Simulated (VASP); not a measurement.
Here is a VASP 6.6.1 calculation.

File INCAR:

```
SYSTEM = GaP
PREC = Accurate
ENCUT = 600
EDIFF = 1E-6
ISMEAR = 0
SIGMA = 0.02
LREAL = .FALSE.
LASPH = .TRUE.
NELM = 100
ALGO = Normal
ISIF = 3
LWAVE = .FALSE.
LCHARG = .FALSE.
GGA = PS
IBRION = 2
NSW = 100
EDIFFG = -0.005
```

File KPOINTS:

```
regular mesh
0
G
  9 9 4
  0 0 0
```

POSCAR

```
GaP
1.0
    3.8417188846      0.0000000000      0.0000000000
   -1.9208594423      3.3270261483      0.0000000000
    0.0000000000      0.0000000000      6.3329327300
Ga P
2 2
Direct
    0.6666666700      0.3333333300      0.5000544900
    0.3333333300      0.6666666700      0.0000544900
    0.6666666700      0.3333333300      0.8739455100
    0.3333333300      0.6666666700      0.3739455100
```

Potentials or basis: VASP PAW PBE potentials, release 64 (Ga_d, P).

Run with:

```console
$ cat potpaw_PBE.64/Ga_d/POTCAR potpaw_PBE.64/P/POTCAR > POTCAR
$ mpirun -np 1 vasp_std > vasp.out
```

(1) Estimate the band gap on the k mesh.

(2) Predict the relaxed cell.

(3) Estimate the space group after relaxing (to 0.05 Å).

## Answers

(1) 1.29 eV, direct.

(2) a = 3.832 Å, b = 3.832 Å, c = 6.317 Å, α = 90.00°, β = 90.00°, γ = 120.00°.

(3) P6_3mc (No. 186).

Caveat: an odd mesh through Γ misses points on the zone boundary, where band edges often lie.

The PBEsol cell relaxation behind this (4 atoms in its input) needed 1.9 min of wall time on one MPI rank of AMD EPYC 9R45 (Zen 5). The host was shared with other jobs.
